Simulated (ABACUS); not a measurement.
The system is ZnS (Wurtzite-2H).

```
CELL_PARAMETERS angstrom
3.81100 0.00000 0.00000
-1.90550 3.30042 0.00000
0.00000 0.00000 6.23400
ATOMIC_POSITIONS crystal
Zn 0.66667 0.33333 0.50000
Zn 0.33333 0.66667 0.00000
S 0.66667 0.33333 0.88500
S 0.33333 0.66667 0.38500
```

```yaml
Program: ABACUS 3.10.1
Task: single point
Functional: PBE
Potentials_or_basis: PseudoDojo NC SR 0.4.1 PBE standard
Cutoff: 1143 eV
Density_cutoff: 4572 eV
Basis: plane waves
k_mesh: 8 × 8 × 5
Occupations: fermi-dirac, width 0.05 eV
Spin: no spin polarisation
```

On this cell: largest force 0.322 eV/Å; band gap on the k mesh 2.25 eV, direct.

The same run follows on a disturbed copy (atoms moved at random, drawn with an rms of 0.05 Å):

```
Zn S
1.0
     3.81100    0.00000    0.00000
    -1.90550    3.30042    0.00000
     0.00000    0.00000    6.23400
Zn S
2 2
Direct
  0.66640 0.33155 0.50024
  0.33257 0.68808 0.00560
  0.68134 0.34264 0.87989
  0.32363 0.66659 0.38994
```

Q: What changes?

A: The energy moves by +7.8 meV/atom; largest force 0.660 eV/Å; band gap on the k mesh 2.19 eV, direct.

Forces on the atoms (eV/Å):
```
Zn  -0.250  0.018  0.326
Zn   0.411 -0.193  0.193
S   -0.468  0.153  0.065
S    0.307  0.023 -0.584
```

Timing: of two timed runs behind this (PBE single point; inputs of 4 atoms), the shorter needed 27 s of wall time and the longer 2.1 min, on 4 MPI ranks of AMD EPYC 7R43 (Zen 3). Launch command: `OMP_NUM_THREADS=1 mpirun -np 4 abacus > log`. The hosts were shared with other jobs, which can slow a run.
